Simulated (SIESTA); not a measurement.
Crystal: CuWO4.

```
W Cu O
1.0
     4.69640    0.00000    0.00000
     0.20748    4.86918    0.00000
     0.73154    0.13478    5.78104
W Cu O
2 2 8
Direct
  0.98340 0.26700 0.82550
  0.01660 0.73300 0.17450
  0.50380 0.23620 0.33790
  0.49620 0.76380 0.66210
  0.21550 0.05120 0.09640
  0.78450 0.94880 0.90360
  0.27070 0.09560 0.61410
  0.72930 0.90440 0.38590
  0.77570 0.43240 0.12310
  0.22430 0.56760 0.87690
  0.75190 0.41710 0.64440
  0.24810 0.58290 0.35560
```

Base run:

* Program: SIESTA 5.4.2
* Functional: PBE
* Potentials or basis: PseudoDojo 0.4 standard (PBE files)
* Basis: DZP (energy shift 0.003 Ry; two zetas on semicore shells)
* Grid cutoff: 800 Ry
* Energy shift: 0.003 Ry
* k mesh: 6 × 6 × 5
* Occupations: fermi-dirac, width 0.05 eV
* Spin: no spin polarisation

Its results: band gap on the k mesh none (metal or under the smearing width); pressure 14.0 GPa; largest force 3.237 eV/Å.

The run is repeated on the same cell with these changes: functional from PBE to LDA; potentials or basis from PseudoDojo 0.4 standard (PBE files) to PseudoDojo 0.4 standard (LDA files). What comes out?

Band gap on the k mesh none (metal or under the smearing width); pressure 0.0 GPa; largest force 3.106 eV/Å.

Caveats: short orbitals over semicore shells can move pressures by several GPa; the basis of atomic orbitals isn't converged, which shifts pressures, moduli and gaps; the run has no spin polarisation; semilocal functionals often make such compounds metallic where correlation or magnetic order opens a gap, which also shifts bond lengths; forces of over 1 eV/Å show positions far from the minimum, so gaps and moduli don't describe the material at rest; spin-orbit coupling is left out, which moves the levels of the heavy elements (some runs).

Wall times with 12 atoms in the input: PBE single point, 3.5 min on one thread of Arm Neoverse V2; LDA band structure, 4.2 min on one thread of Arm Neoverse V1. Launch command of the longer: `siesta CuWO4.fdf > CuWO4.out 2>&1`. The times give a sense of scale, and aren't a controlled comparison. The hosts were shared with other jobs.
